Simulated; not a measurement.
# K2Te: the effect of functional

K2Te:

```
Te K
1.0
     0.00000    4.07600    4.07600
     4.07600    0.00000    4.07600
     4.07600    4.07600    0.00000
Te K
1 2
Direct
  0.00000 0.00000 0.00000
  0.75000 0.75000 0.75000
  0.25000 0.25000 0.25000
```

Alike in all runs:

* Program: an electronic-structure code
* Task: band structure
* Potentials or basis: built-in PAW
* k mesh: 6 × 6 × 6
* Occupations: fermi-dirac, width 0.05 eV
* Spin: no spin polarisation

Problem. One run gave: gap on the mesh 1.96 eV; pressure -1.2 GPa. Which functional did it use?
A. PBEsol
B. LDA
C. r2SCAN

Solution. B.

```csv
functional,cutoff,gap on the mesh (eV),pressure (GPa)
LDA,420 eV (not typed: the program's choice for these potentials),1.96,-1.2
PBEsol,420 eV (not typed: the program's choice for these potentials),2.12,-0.3
r2SCAN,500 eV (not typed: the program's choice for these potentials),2.62,0.2
```

Caveats: spin-orbit coupling is left out, which moves the levels of the heavy elements; the PAW data sets come from PBE, with cores solved anew for the run's functional, which leaves a small shift of forces and pressure.

Wall-clock times with 3 atoms in the input: PBEsol band structure, 6.4 s; LDA band structure, 11 s; r2SCAN band structure, 15 s. They ran on 2 threads of Intel Xeon Platinum 8375C (Ice Lake). This isn't a like-for-like benchmark. The hosts were shared with other jobs. The program was a development build.
